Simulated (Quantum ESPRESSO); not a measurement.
A calculation with Quantum ESPRESSO 7.5 of LaAg (native input, structure typed inline):

File pw.in:

```
&CONTROL
  calculation = 'scf'
  prefix = 'pwscf'
  outdir = './tmp'
  pseudo_dir = './pseudo'
  tprnfor = .true.
  tstress = .true.
  disk_io = 'low'
/
&SYSTEM
  ibrav = 0
  nat = 2
  ntyp = 2
  ecutwfc = 60
  ecutrho = 440
  nbnd = 22
  occupations = 'smearing'
  smearing = 'fd'
  degauss = 0.00367493
/
&ELECTRONS
  conv_thr = 4d-10
  electron_maxstep = 120
  mixing_beta = 0.5
/
ATOMIC_SPECIES
La   138.9055 La.paw.z_11.atompaw.wentzcovitch.v1.2.upf
Ag   107.8682 Ag_ONCV_PBE-1.0.oncvpsp.upf
CELL_PARAMETERS angstrom
   3.7600000000    0.0000000000    0.0000000000
   0.0000000000    3.7600000000    0.0000000000
   0.0000000000    0.0000000000    3.7600000000
ATOMIC_POSITIONS crystal
La     0.5000000000    0.5000000000    0.5000000000
Ag     0.0000000000    0.0000000000    0.0000000000
K_POINTS automatic
7 7 7 0 0 0
```

File pp_density.in:

```
&INPUTPP
  prefix = 'pwscf'
  outdir = './tmp'
  filplot = 'density.dat'
  plot_num = 0
/
&PLOT
  nfile = 1
  filepp(1) = 'density.dat'
  iflag = 3
  output_format = 6
  fileout = 'density.cube'
/
```

Contents of pp_potential.in:

```
&INPUTPP
  prefix = 'pwscf'
  outdir = './tmp'
  filplot = 'potential.dat'
  plot_num = 11
/
&PLOT
  nfile = 1
  filepp(1) = 'potential.dat'
  iflag = 3
  output_format = 6
  fileout = 'potential.cube'
/
```

Potentials or basis: SSSP 1.3 efficiency PBE.

Launch:

```bash
$ OMP_NUM_THREADS=1 pw.x -in pw.in > pw.out
$ OMP_NUM_THREADS=1 pp.x -in pp_density.in > pp_density.out
$ OMP_NUM_THREADS=1 pp.x -in pp_potential.in > pp_potential.out
```

Q: Write the same calculation in another form: ASE script, structure from a POSCAR.

A: As run:

run.py

```python
import numpy as np
from ase.calculators.espresso import Espresso, EspressoProfile
from ase.io import read

atoms = read('POSCAR')

input_data = {
    'control': {'calculation': 'scf', 'prefix': 'pwscf', 'outdir': './tmp', 'tprnfor': True, 'tstress': True, 'disk_io': 'nowf'},
    'system': {'ecutwfc': 60.0, 'ecutrho': 440.0, 'nbnd': 22, 'occupations': 'smearing', 'smearing': 'fd', 'degauss': 0.00367493},
    'electrons': {'conv_thr': 4e-10, 'electron_maxstep': 120, 'mixing_beta': 0.5},
}
pseudopotentials = {'Ag': 'Ag_ONCV_PBE-1.0.oncvpsp.upf', 'La': 'La.paw.z_11.atompaw.wentzcovitch.v1.2.upf'}
profile = EspressoProfile(command='pw.x', pseudo_dir='pseudo')
dft = Espresso(profile=profile, input_data=input_data, pseudopotentials=pseudopotentials, kpts=(7, 7, 7), koffset=(0, 0, 0))
atoms.calc = dft

print(f'energy {atoms.get_potential_energy():.8f} eV')
print('forces (eV/A)')
print(np.round(atoms.get_forces(), 6))
print('stress (eV/A^3, Voigt)')
print(np.round(atoms.get_stress(), 8))
print(f'Fermi level {dft.get_fermi_level():.4f} eV')
```

File POSCAR:

```
LaAg
1.0
    3.7600000000      0.0000000000      0.0000000000
    0.0000000000      3.7600000000      0.0000000000
    0.0000000000      0.0000000000      3.7600000000
La Ag
1 1
Direct
    0.5000000000      0.5000000000      0.5000000000
    0.0000000000      0.0000000000      0.0000000000
```

Potentials or basis: SSSP 1.3 efficiency PBE.

Launch:

```console
$ OMP_NUM_THREADS=1 python run.py
```

Both were run:

|  | native input, structure typed inline | ASE script, structure from a POSCAR |
| --- | --- | --- |
| Pressure | 3.2 GPa | 3.2 GPa |
| Band gap on the k mesh | none (metal or under the smearing width) | none (metal or under the smearing width) |

Keys that steer only the numerical path or the files written may differ.

Timing: of two timed runs behind this (PBE single point; inputs of 2 atoms), the shorter needed 51 s of wall time and the longer 55 s, on one thread of Arm Neoverse V2. The hosts were shared with other jobs.
